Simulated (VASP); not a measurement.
# CsH (Pm-3m) in VASP: notebook, part 2 of 2

VASP 6.6.1. The steps go on from the part before.

## (4) Single point, PBE

The input, INCAR:

```
PREC = Accurate
ENCUT = 250
EDIFF = 1E-6
ISMEAR = -1
SIGMA = 0.1
LREAL = False
LASPH = True
NELM = 100
ALGO = Normal
ISIF = 2
LWAVE = False
LCHARG = False
GGA = PE
ADDGRID = False
```

The input, KPOINTS:

```
regular mesh
0
Gamma
  2 2 2
```

The input, POSCAR:

```
CsH
1.0
    3.8184085400      0.0000000000      0.0000000000
    0.0000000000      3.8184085400      0.0000000000
    0.0000000000      0.0000000000      3.8184085400
Cs H
1 1
Direct
    0.0000000000      0.0000000000      0.0000000000
    0.5000000000      0.5000000000      0.5000000000
```

Potentials or basis: VASP PAW PBE potentials, release 64 (Cs_sv, H).

Run with:

```sh
> cat potpaw_PBE.64/Cs_sv/POTCAR potpaw_PBE.64/H/POTCAR > POTCAR
> mpirun -np 1 vasp_std > vasp.out
```

OUTCAR:

```text
PREC = Accurate
   ENCUT = 250
   EDIFF = 1E-6
   ISMEAR = -1
   LREAL = False
   LASPH = True
   NELM = 100
   ISIF = 2
   GGA = PE

 Found      4 irreducible k-points:

 Following reciprocal coordinates:
            Coordinates               Weight
  0.000000  0.000000  0.000000      1.000000
  0.500000  0.000000  0.000000      3.000000
  0.500000  0.500000  0.000000      3.000000
  0.500000  0.500000  0.500000      1.000000
   k-points           NKPTS =      4   k-points in BZ     NKDIM =      4   number of bands    NBANDS=      9
   number of dos      NEDOS =    301   number of ions     NIONS =      2
   total plane-waves  NPLWV =   8000
   dimension x,y,z NGX =    20 NGY =   20 NGZ =   20
   dimension x,y,z NGXF=    40 NGYF=   40 NGZF=   40
   ions per type =               1   1
   NGX,Y,Z   is equivalent  to a cutoff of   8.71,  8.71,  8.71 a.u.
   NGXF,Y,Z  is equivalent  to a cutoff of  17.42, 17.42, 17.42 a.u.
 SYSTEM =  unknown system
   PREC   = accura    normal or accurate (medium, high low for compatibility)
   ISTART =      0    job   : 0-new  1-cont  2-samecut
   ICHARG =      2    charge: 1-file 2-atom 10-const
   ISPIN  =      1    spin polarized calculation?
   LNONCOLLINEAR =      F non collinear calculations
   LSORBIT =      F    spin-orbit coupling
   LASPH  =      T    aspherical Exc in radial PAW
   ENCUT  =  250.0 eV  18.37 Ry    4.29 a.u.   4.92  4.92  4.92*2*pi/ulx,y,z
[... 61 lines left out ...]
      3      -7.1804      2.00000
      4      -7.1804      2.00000
      5      -1.1856      2.00000
      6       4.0870      0.00000
      7       4.0870      0.00000
      8       7.9834      0.00000
      9      10.1080      0.00000
[... 25 lines left out ...]
 k-point     4 :       0.5000    0.5000    0.5000
  band No.  band energies     occupation
      1     -20.6389      2.00000
      2      -8.1492      2.00000
      3      -8.1492      2.00000
      4      -8.1492      2.00000
      5       0.8333      1.99999
      6       3.4588      0.00000
      7       3.4588      0.00000
      8       3.4588      0.00000
      9      12.4383      0.00000

------------------------ aborting loop because EDIFF is reached ----------------------------------------

  FORCE on cell =-STRESS in cart. coord.  units (eV):
  Direction    XX          YY          ZZ          XY          YZ          ZX
  --------------------------------------------------------------------------------------
  -------------------------------------------------------------------------------------
  Total        0.5086871      0.5086871      0.5086871      0.0000000      0.0000000      0.0000000
  in kB       14.6390922     14.6390922     14.6390922      0.0000000      0.0000000      0.0000000
  external PRESSURE =      14.6390922 kB  Pullay stress =       0.0000000 kB

 VOLUME and BASIS-vectors are now :
 -----------------------------------------------------------------------------
  energy-cutoff  :      250.00
  volume of cell :       55.67
      direct lattice vectors                 reciprocal lattice vectors
     3.818408540  0.000000000  0.000000000     0.261889211  0.000000000  0.000000000
     0.000000000  3.818408540  0.000000000     0.000000000  0.261889211  0.000000000
     0.000000000  0.000000000  3.818408540     0.000000000  0.000000000  0.261889211

 POSITION                                       TOTAL-FORCE (eV/Angst)
 -----------------------------------------------------------------------------------
      0.00000      0.00000      0.00000         0.000000      0.000000      0.000000
      1.90920      1.90920      1.90920         0.000000      0.000000      0.000000
 -----------------------------------------------------------------------------------
    total drift:                               -0.000000      0.000000      0.000000

  FREE ENERGIE OF THE ION-ELECTRON SYSTEM (eV)
  ---------------------------------------------------
  free  energy   TOTEN  =        -4.2279471986 eV

  energy  without entropy=       -4.2279425294  energy(sigma->0) =       -4.22794486
```

It took 4 s on 1 thread of Intel Xeon Platinum 8259CL at 2.50GHz (Skylake/Cascade Lake), shared host; peak memory 0.12 GiB.

The run converged, but some of its settings lie outside the range that counts as converged, so its numbers aren't taken as properties of the crystal.

Results:

| Property | Result |
| --- | --- |
| Free energy | -4.2279 eV |
| Band gap on the k mesh | 2.55 eV, indirect (least direct gap 2.63 eV) |

Caveat: the k mesh is coarse (spacing up to 0.82 Å⁻¹), so the values aren't converged; the cutoff is under 1.25 times the usual one of these potentials, so pressure, stress and relaxed cells hold a basis-set (Pulay) error; spin-orbit coupling is left out, which moves the levels of the heavy elements.

## (5) For comparison

An earlier run on the cell as given: functional PBE; potentials or basis VASP PAW PBE potentials, release 64 (Cs_sv, H); cutoff 520 eV; k mesh 7 × 7 × 7; occupations fermi-dirac, width 0.05 eV; no spin polarisation.

* Pressure: 0.4 GPa
* Band gap on the k mesh: 3.05 eV, indirect (least direct gap 3.17 eV)

## (6) Summary

| potentials or basis | k mesh | cutoff (eV) | smearing | gap on the mesh (eV) | pressure (GPa) |
| --- | --- | --- | --- | --- | --- |
| VASP PAW PBE potentials, release 64 (Cs_sv_GW, H_GW) | 4 × 4 × 4 | 450 | gaussian 0.02 eV | 2.66 | 0.2 |
| VASP PAW PBE potentials, release 64 (Cs_sv, H) | 17 × 17 × 17 | 900 | fermi-dirac 0.05 eV | 2.72 | 0.5 |
| VASP PAW PBE potentials, release 64 (Cs_sv, H) | 7 × 7 × 7 | 520 | fermi-dirac 0.05 eV | 3.05 | 0.4 |

Alike in all rows: task single point; level PBE; no spin polarisation; cell as given.

Caveats: spin-orbit coupling is left out, which moves the levels of the heavy elements; an odd mesh through Γ misses points on the zone boundary, where band edges often lie (some runs).

Total energies depend on the potentials used, so only differences within one code and one set of settings carry meaning.
